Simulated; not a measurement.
Runs of the program on HfPbO3. The structure is cubic, space group Pm-3m (No. 221). The conventional cell has a = 4.155 Å, b = 4.155 Å, c = 4.155 Å, α = 90.00°, β = 90.00°, γ = 90.00°. Around Pb (site symmetry m-3m) lie 12 O at 2.94 Å. Hf (site symmetry m-3m) is surrounded by 6 O at 2.08 Å. O (site symmetry 4/mmm) is surrounded by 2 Hf at 2.08 Å. The cell comes from a database or a generator and needn't be the stable form of this composition.

```csv
level,gap on the mesh (eV),pressure (GPa)
PBE,2.70,(b)
LDA,2.59,-8.7
r2SCAN,3.17,-2.9
PBEsol,(c),(a)
```

Alike in all rows: task band structure; potentials or basis all-electron LAPW, scalar-relativistic; no spin polarisation; cell as given; k mesh 7 × 7 × 7; cutoff (eV) 397; smearing fermi-dirac 0.05 eV; basis error allowed 0.002 eV/atom.

Fill in the values left out.

(a) -4.4; (b) 1.3; (c) 2.62.

Caveats: spin-orbit coupling is left out, which as a rule narrows the gap of such compounds by several tenths of an eV; the mesh misses the band edges, which the band path finds closer together.

A k mesh can miss the band edges, and the runs leave out spin-orbit coupling on Hf, Pb.

Wall-clock times with 5 atoms in the input: PBEsol band structure, 24 s; r2SCAN band structure, 24 s; LDA band structure, 25 s; PBE band structure, 27 s. They ran on 4 threads of AMD EPYC 7R13 (Zen 3). The times give a sense of scale, and aren't a controlled comparison. The hosts were shared, and the program was a development build.
